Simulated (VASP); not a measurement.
A calculation with VASP 6.6.1 of VPbO3 (native input, structure from a POSCAR):

File INCAR:

```
ALGO = Normal
EDIFF = 1E-6
ENCUT = 520
ISIF = 2
ISMEAR = 0
ISPIN = 2
LASPH = True
LCHARG = True
LELF = True
LMAXMIX = 4
LORBIT = 11
LREAL = False
LVHAR = True
LWAVE = False
MAGMOM = 0 2 0 0 0
NELM = 150
PREC = Accurate
SIGMA = 0.05
```

KPOINTS

```
k-points
0
Gamma
  7 7 7
```

POSCAR

```
VPbO3
1.0
    3.9325720000      0.0000000000      0.0000000000
    0.0000000000      3.9325720000      0.0000000000
    0.0000000000      0.0000000000      3.9325720000
Pb V O
1 1 3
Direct
    0.0000000000      0.0000000000      0.0000000000
    0.5000000000      0.5000000000      0.5000000000
    0.5000000000      0.0000000000      0.5000000000
    0.5000000000      0.5000000000      0.0000000000
    0.0000000000      0.5000000000      0.5000000000
```

Potentials or basis: VASP PAW LDA potentials, release 64 (Pb_d, V_sv, O).

Launch:

```bash
$ cat potpaw_LDA.64/Pb_d/POTCAR potpaw_LDA.64/V_sv/POTCAR potpaw_LDA.64/O/POTCAR > POTCAR
$ mpirun -np 1 vasp_std > vasp.out
```

The cell comes from a database or a generator and needn't be the stable form of this composition.

Task: Write the same calculation in another form: ASE script, structure typed inline.

Result: As run:

The input run.py:

```python
from ase import Atoms
from ase.calculators.vasp import Vasp
from ase.dft.bandgap import bandgap

atoms = Atoms(
    ['Pb', 'V', 'O', 'O', 'O'],
    cell=[[3.932572, 0.0, 0.0], [0.0, 3.932572, 0.0], [0.0, 0.0, 3.932572]],
    scaled_positions=[[0.0, 0.0, 0.0], [0.5, 0.5, 0.5], [0.5, 0.0, 0.5], [0.5, 0.5, 0.0], [0.0, 0.5, 0.5]],
    pbc=True,
)
atoms.set_initial_magnetic_moments([0.0, 2.0, 0.0, 0.0, 0.0])
calc = Vasp(
    directory='calc',
    xc='lda',
    pp='LDA',
    setups='recommended',
    prec='Accurate',
    encut=520,
    ediff=1e-06,
    ismear=0,
    sigma=0.05,
    lreal=False,
    lasph=True,
    nelm=120,
    algo='Normal',
    isif=2,
    lwave=False,
    lcharg=True,
    ispin=2,
    lorbit=11,
    lmaxmix=4,
    lelf=True,
    lvhar=True,
    kpts=[7, 7, 7],
    gamma=True,
    nbands=34,
)
atoms.calc = calc

print('energy (eV):', atoms.get_potential_energy())
print('free energy (eV):', atoms.get_potential_energy(force_consistent=True))
print('forces (eV/A):')
print(atoms.get_forces())
print('stress (eV/A^3, Voigt):', atoms.get_stress())
print('Fermi level (eV):', calc.get_fermi_level())
print('moment (muB):', atoms.get_magnetic_moment())
print('site moments (muB):', atoms.get_magnetic_moments())
gap, top, bottom = bandgap(calc)
print('band gap (eV):', gap, 'from (spin, k, band)', top, 'to', bottom)
```

Potentials or basis: VASP PAW LDA potentials, release 64 (Pb_d, V_sv, O).

Launch:

```console
$ python run.py
```

Both were run:

|  | native input, structure from a POSCAR | ASE script, structure typed inline |
| --- | --- | --- |
| Pressure | -16.4 GPa | -16.5 GPa |
| Band gap on the k mesh | none (metal or under the smearing width) | none (metal or under the smearing width) |
| Net moment | 0.07 μB per cell | 0.07 μB per cell |
| Site moments | Pb -0.00; V +0.07; O -0.00 μB | Pb -0.00; V +0.07; O -0.00 μB |
| Valence electrons inside the program's atomic spheres | Pb 11.73; V 11.45; O 4.95 | Pb 11.73; V 11.45; O 4.95 |

Keys that steer only the numerical path or the files written may differ.

Caveat: so large a pressure means that the cell lies far from this level's equilibrium, or that cutoff or potentials fall short; semilocal functionals often make such compounds metallic where correlation or magnetic order opens a gap, which also shifts bond lengths.

Of two timed runs behind this (LDA single point; inputs of 5 atoms), the shorter needed 38 s of wall time and the longer 46 s, on one MPI rank of AMD EPYC 9R45 (Zen 5). The hosts were shared with other jobs.
